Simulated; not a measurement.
Method: DFT PBE, scalar-relativistic, plane waves, PAW. All cells share a 420 eV cutoff and Γ-centred k meshes spaced about 0.3 Å⁻¹ or finer (0.25 for metals, 2π included). No spin polarisation.

These are static total energies at zero pressure.

Two forms of Sr₃SnO were relaxed alike.

A.

Space group Pm-3m (No. 221). a = 5.173 Å, b = 5.173 Å, c = 5.173 Å, α = 90.00°, β = 90.00°, γ = 90.00°
```tsv
atom	site	symmetry	x	y	z
Sr	3d	4/mm.m	0.0000	0.5000	0.0000
Sn	1b	m-3m	0.5000	0.5000	0.5000
O	1a	m-3m	0.0000	0.0000	0.0000
```

B.

Space group P6_3/mmc (No. 194). a = 7.327 Å, b = 7.327 Å, c = 6.124 Å, α = 90.00°, β = 90.00°, γ = 120.00°
```tsv
atom	site	symmetry	x	y	z
Sr	6h	mm2	0.6783	0.8391	0.2500
Sn	2d	-6m2	0.3333	0.6667	0.7500
O	2a	-3m.	0.0000	0.0000	0.0000
```

Question: Which would you expect to be lower, and how large is the difference?

Answer: A is lower, by 33 meV/atom. A has the antiperovskite type, space group Pm-3m (No. 221), 27.7 Å³/atom and no gap on its mesh; B has space group P6_3/mmc (No. 194), 28.5 Å³/atom and a gap of 0.67 eV. Counting Sn or Sr atoms around O (for each partner element, those within 1.25 times its shortest distance or 1.15 times the sum of covalent radii, where it is the nearest in units of that sum or under 1.3), A and B both have O 6. Both come from trial cells of a structure search. A has the structure into which a cell as deposited in COD relaxes.

Kohn–Sham gaps at this level usually fall short of measured ones. The zero gap of Pm-3m may come from the functional, which often closes small gaps, or the cell may be a true semimetal. With atoms moved at random, A and B came back.

Wall times, where recorded: PBE cell relaxation (3 runs, 5 to 10 atoms), 12 s to 2.5 min each on one thread; PBE phonon run, 11 min on 3 threads. They ran on Intel Xeon 6975P-C (Granite Rapids). Launch command of the longest: `dft run input.yaml --threads 3 --pin off --max-ram 7680MiB --backend cpu --events-out ev --progress --plain --runs-dir out`. Each time covers all that its run computed. The hosts were shared, and the program was a development build.
